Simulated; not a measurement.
**ZrSeS: the effect of functional**

Crystal: ZrSeS.

```
Zr Se S
1.0
     3.82357    0.00000    0.00000
    -1.91179    3.31131    0.00000
     0.00000    0.00000    6.35710
Zr Se S
1 1 1
Cartesian
  0.0000 0.0000 0.0795
  1.9118 1.1038 4.7893
  0.0000 2.2075 1.4883
```

The cell comes from a database or a generator and needn't be the stable form of this composition.

The cell isn't the ideal one: volume scaled by 1.06.

Alike in all runs:

* Program: an electronic-structure code
* Task: single point
* Potentials or basis: all-electron LAPW, scalar-relativistic
* Basis error allowed: 0.002 eV/atom
* k mesh: 8 × 8 × 5
* Occupations: fermi-dirac, width 0.05 eV
* Spin: no spin polarisation

One run gave: gap on the mesh 1.08 eV; pressure -4.5 GPa; largest force 0.64 eV/Å. Which functional did it use?
A. r2SCAN
B. PBEsol
C. LDA

A.

```csv
functional,cutoff,gap on the mesh (eV),pressure (GPa),largest force (eV/Å)
LDA,202 eV (chosen from the basis error),0.67,-8.1,0.89
PBEsol,203 eV (chosen from the basis error),0.71,-6.3,0.75
r2SCAN,203 eV (chosen from the basis error),1.08,-4.5,0.64
```

Caveats: an odd mesh through Γ misses points on the zone boundary, where band edges often lie; this functional lacks dispersion, which binds the layers, so the pressure and a relaxed spacing across them are unreliable (some runs).

Wall times with 3 atoms in the input: LDA single point, 22 s; r2SCAN single point, 27 s; PBEsol single point, 29 s. They ran on 2 threads of Arm Neoverse V1. Launch command: `dft run input.yaml --threads 2 --pin off --max-ram 6144MiB --backend cpu --events-out ev --progress --plain --runs-dir out`. This isn't a like-for-like benchmark. The hosts were shared, and the program was a development build.
